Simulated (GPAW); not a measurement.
Crystal: YSb.

```xyz
2
Lattice="0.0000 3.0950 3.0950 3.0950 0.0000 3.0950 3.0950 3.0950 0.0000" Properties=species:S:1:pos:R:3 pbc="T T T"
Sb    0.0000    0.0000    0.0000
Y     3.0950    3.0950    3.0950
```

Base run:

```yaml
Program: GPAW 26.7.0
Functional: LDA
Potentials_or_basis: the program's PAW data sets (release 1.2.1) made for this functional
Cutoff: 600 eV
Basis: pw
k_mesh: 8 × 8 × 8
Occupations: fermi-dirac, width 0.05 eV
Spin: no spin polarisation
```

Its results: pressure -4.1 GPa.

Task: The run is repeated on the same cell with these changes: functional from LDA to r2SCAN; potentials or basis from the program's PAW data sets (release 1.2.1) made for this functional to GPAW PAW data sets (gpaw-data 1.2.1). What comes out?

Result: Pressure 0.5 GPa.

Caveats: the PAW data sets were made with another functional, which shifts forces and pressure a little (some runs).

Not every run made on this cell is shown here.

Wall times with 2 atoms in the input: LDA band structure, 66 s on one thread of Arm Neoverse V1; r2SCAN band structure, 2.3 min on one thread of Intel Xeon Platinum 8488C (Sapphire Rapids). Each time covers all that its run computed. The hosts were shared with other jobs.
